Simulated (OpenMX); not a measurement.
Runs of OpenMX 3.8.5 on TiSi. Symmetry: Amm2, No. 38, orthorhombic system. Conventional cell: a = 3.849 Å, b = 3.661 Å, c = 4.335 Å, α = 90.00°, β = 90.00°, γ = 90.00°. Ti (site symmetry mm2) is surrounded by 8 Si at 2.66 to 2.94 Å and 4 Ti at 2.84 Å. Si (site symmetry mm2) is surrounded by 8 Ti at 2.66 to 2.94 Å and 4 Si at 2.84 Å. The cell comes from a database or a generator and needn't be the stable form of this composition.

```tsv
cell	gap on the mesh (eV)	pressure (GPa)	largest force (eV/Å)
Amm2, 15.27 Å³/atom	none	-4.2	0.04
Amm2, 14.68 Å³/atom	none	0.9	0.06
Amm2, 13.51 Å³/atom	none	(a)	0.09
Amm2, 12.92 Å³/atom	none	(b)	0.11
Amm2, 15.86 Å³/atom	none	-8.4	0.03
Amm2, 14.1 Å³/atom	none	(c)	(d)
```

Alike in all rows: task single point; level PBE; potentials or basis OpenMX 2013 PBE set, Ti7.0-s3p2d2, Si7.0-s2p2d1, grid cutoff 400 Ry; no spin polarisation; k mesh 5 × 7 × 7; smearing fermi-dirac 0.05 eV.

Q: Fill in the values left out.

A: (a) 14.8; (b) 24.2; (c) 7.2; (d) 0.08.

Caveats: the basis of atomic orbitals isn't converged, which shifts pressures, moduli and gaps.

A gap of «none» marks a metal or a gap under the smearing width.

Time and hardware: 6 timed runs behind this (PBE single point; inputs of 2 atoms) took 59 to 78 s of wall time each (median 65 s), on one thread of Arm Neoverse V2. Launch command: `openmx TiSi.dat -nt 1 > TiSi.std`. The hosts were shared with other jobs.
